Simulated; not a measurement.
BaSnF$_{6}$: where the heat goes in a short trajectory

Computed with DFT PBE, scalar-relativistic, plane waves, PAW. Cutoff 420 eV, shifted (0.5, 0.5, 0.5 steps) 2×2×2 k-points, Fermi–Dirac smearing of 0.069 eV. The mesh is coarse. No spin polarisation.

16 atoms start on the lattice sites below (V = 239.0 Å³, 1.02 times the source cell's; static pressure 1.76 GPa, largest force component 0.05 eV/Å) with velocities drawn for 800 K; constant energy, fixed cell, 58 steps of 2 fs.

```
CELL_PARAMETERS angstrom
-3.72580 -2.15109 4.97017
3.72580 -2.15109 4.97017
0.00000 4.30218 4.97017
ATOMIC_POSITIONS crystal
Ba 0.00000 0.00000 0.00000
Ba 0.50000 0.50000 0.50000
Sn 0.25000 0.25000 0.25000
Sn 0.75000 0.75000 0.75000
F 0.23151 0.33787 0.93237
F 0.73151 0.83787 0.43237
F 0.93237 0.23151 0.33787
F 0.43237 0.73151 0.83787
F 0.16213 0.56763 0.26849
F 0.66213 0.06763 0.76849
F 0.56763 0.26849 0.16213
F 0.06763 0.76849 0.66213
F 0.26849 0.16213 0.56763
F 0.76849 0.66213 0.06763
F 0.33787 0.93237 0.23151
F 0.83787 0.43237 0.73151
```

| t (fs) | T (K) | kinetic energy (meV/atom) | potential energy over the first frame (meV/atom) | P with the kinetic part (GPa) |
| --- | --- | --- | --- | --- |
| 0.0 | 800 | 96.9 | 0.0 | 2.50 |
| 8.0 | 664 | 80.5 | 16.5 | 2.60 |
| 16.0 | 423 | 51.2 | 45.9 | 2.42 |
| 24.0 | 280 | 34.0 | 63.1 | 1.88 |
| 32.0 | 232 | 28.1 | 69.0 | 1.87 |
| 40.0 | 222 | 26.9 | 70.2 | 2.89 |
| 48.0 | 269 | 32.6 | 64.5 | 4.14 |
| 56.0 | 444 | 53.7 | 43.3 | 4.43 |
| 64.0 | 556 | 67.4 | 29.6 | 3.92 |
| 72.0 | 493 | 59.7 | 37.4 | 3.27 |
| 80.0 | 370 | 44.8 | 52.3 | 2.65 |
| 88.0 | 298 | 36.1 | 61.1 | 2.27 |
| 96.0 | 318 | 38.5 | 58.6 | 2.48 |
| 104.0 | 383 | 46.4 | 50.7 | 3.41 |
| 112.0 | 419 | 50.7 | 46.4 | 4.64 |

T counts 3N − 3 degrees of freedom. Means over every step of the second half, not only the rows shown: T = 410 K, kinetic energy 49.6 meV/atom, potential energy 47.4 meV/atom, P = 3.33 GPa.

**Question.** Does the potential energy follow equipartition for harmonic vibrations?

**Answer.** In a harmonic crystal each vibration holds as much potential as kinetic energy on average, here 49.6 meV/atom. The run has 47.4, a ratio of 0.96. That is near one, as for a crystal vibrating about its sites. At constant energy a start from the lattice sites hands about half of the kinetic energy to the potential, so T should settle near 400 K. So short a run gives a rough mean.

**Question.** Split the rise of pressure into the kinetic part and the rest. Can a thermal Grüneisen parameter be estimated?

**Answer.** The program counts the kinetic part as N k_B T/V = 0.38 GPa. The pressure lies 1.56 GPa over the static one in all, so the forces add 1.18 GPa. For a harmonic mode with ω ∝ V^(−γ) and an amplitude that scales with the cell, the forces add (2γ − 2/3)U/V, which needs no equipartition; when U equals the kinetic energy K, this and the kinetic part 2K/(3V) sum to the Mie–Grüneisen γE_th/V. With U = N × 47.4 meV, γ = 1/3 + V ΔP_forces/(2U) = 1.50, for harmonic vibrations a mean over the modes weighted by their potential energy, for uniform scaling of the cell (in a layered or otherwise anisotropic crystal this differs from γ under hydrostatic pressure). Most solids fall between 1 and 3, and tetrahedral, framework and layered ones often lower; anharmonic motion and pressure swings in a cell of 16 atoms make this value uncertain by tenths or more.

Wall-clock times with 16 atoms in the input: PBE single point, 4 s; PBE dynamics run, 2.7 min. They ran on 4 threads (processor not recorded). Launch command: `dft run input.yaml --threads 4 --pin off --max-ram 5120MiB --backend cpu --events-out ev --progress --plain --runs-dir out`. Each time covers all that its run computed. The program was a development build.
